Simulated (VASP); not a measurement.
# MnI2: single point with HSE06

MnI2:

```
CELL_PARAMETERS angstrom
4.16000 0.00000 0.00000
-2.08000 3.60267 0.00000
0.00000 0.00000 13.64000
ATOMIC_POSITIONS crystal
Mn 0.00000 0.00000 0.00000
Mn 0.00000 0.00000 0.50000
I 0.33333 0.66667 0.12500
I 0.66667 0.33333 0.37500
I 0.33333 0.66667 0.62500
I 0.66667 0.33333 0.87500
```

- Program: VASP 6.6.1
- Task: single point
- Functional: HSE06
- Potentials or basis: VASP PAW PBE potentials, release 64 (Mn_pv, I)
- Cutoff: 450 eV
- k mesh: 3 × 3 × 1
- Occupations: gaussian, width 0.05 eV
- Spin: collinear spin, antiferromagnetic start
- Starting moments: [4.0, -4.0, 0.0, 0.0, 0.0, 0.0] μB
- Grid for exact exchange (PRECFOCK): Fast
- Screening parameter: 0.2 1/A
- Further INCAR settings: ALGO = Normal; EDIFF = 1e-07; NBANDS = 40

| Item | Value |
| --- | --- |
| Pressure | 0.0 GPa |
| Largest force | 0.377 eV/Å |
| Band gap on the k mesh | 3.52 eV |
| Net moment | 0.00 μB per cell |
| Site moments | Mn +4.56, -4.56; I +0.06, -0.06 μB |
| Valence electrons inside the program's atomic spheres | Mn 11.19; I 4.41 |

Forces on the atoms (eV/Å):
```
Mn   0.000  0.000  0.000
Mn   0.000  0.000  0.000
I    0.000  0.000 -0.377
I    0.000  0.000  0.377
I    0.000  0.000 -0.377
I    0.000  0.000  0.377
```

Stress tensor (GPa, compression positive):
```
 0.40  0.00  0.00
 0.00  0.40  0.00
 0.00  0.00 -0.72
```

Levels at points of the mesh, in eV from the valence-band top:
Spin up:
```csv
k point,band 25,band 26,band 27,band 28,band 29,band 30
"(0.00, 0.00, 0.00)",-0.32,0.00,0.00,3.99,3.99,3.99
```
Spin down:
```tsv
k point	band 24	band 25	band 26	band 27	band 28	band 29	band 30	band 31
(0.00, 0.00, 0.00)	-0.38	-0.32	0.00	0.00	3.99	3.99	3.99	4.37
```

Wall time 6.6 min on 1 thread of AMD EPYC 9R45 96-Core Processor (Zen 5), on a shared host, peak memory 0.43 GiB.

Caveat: the k mesh is coarse (spacing up to 0.58 Å⁻¹), so the values aren't converged, least of all with exact exchange; the PAW data sets were made with another functional, which shifts forces and pressure a little; spin-orbit coupling is left out, which moves the levels of the heavy elements; an odd mesh through Γ misses points on the zone boundary, where band edges often lie; the cell's inner coordinates are idealised or old, which leaves forces on the atoms; this functional lacks dispersion, which binds the layers, so the pressure and a relaxed spacing across them are unreliable.
